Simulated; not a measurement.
## What DFT gives for LaMg$_{2}$

```
La Mg
1.0
     0.00000    4.36117    4.36117
     4.36117    0.00000    4.36117
     4.36117    4.36117    0.00000
La Mg
2 4
Direct
  0.12500 0.12500 0.12500
  0.87500 0.87500 0.87500
  0.50000 0.50000 0.50000
  0.00000 0.50000 0.50000
  0.50000 0.50000 0.00000
  0.50000 0.00000 0.50000
```

Level: PBE, no spin polarisation; 420 eV; 7×7×7 Γ-centred mesh; fermi-dirac occupations (width 0.0996 eV); the program, fixed geometry.

(1) Is it stable against the elements?

(2) What does the stress say?

(3) Is there a gap?

(4) Describe some of the short contacts.

Origin: a database entry at a rescaled volume. Caveats: f levels without a U or exact exchange are poorly placed.

Answers

(1) -0.12 eV an atom against the elements' usual phases (free molecules for gases, crystals otherwise, with no correction for O₂ or N₂), so it is bound against them; other compounds may still compete. Relaxing would lower it.

(2) The pressure is 0.9 GPa (compression positive), so with the atoms held at these fractions the cell would first expand.

(3) It is a metal, with about 5.8 states/eV a cell as the mean within 0.25 eV of the Fermi level, mostly La d (64 %).

(4) Mg–Mg at 3.08 Å: least valence density 0.11 e/Å³ and ELF 0.56 there. La–Mg at 3.62 Å: least valence density 0.09 e/Å³ and ELF 0.39 there. La–La at 3.78 Å: least valence density 0.07 e/Å³ and ELF 0.05 there. These are pseudo-fields; inside the PAW spheres they differ from the all-electron ones.

Cost: the run behind this (6 atoms in its input) took 21 s on one thread (processor not recorded). The program was a development build.
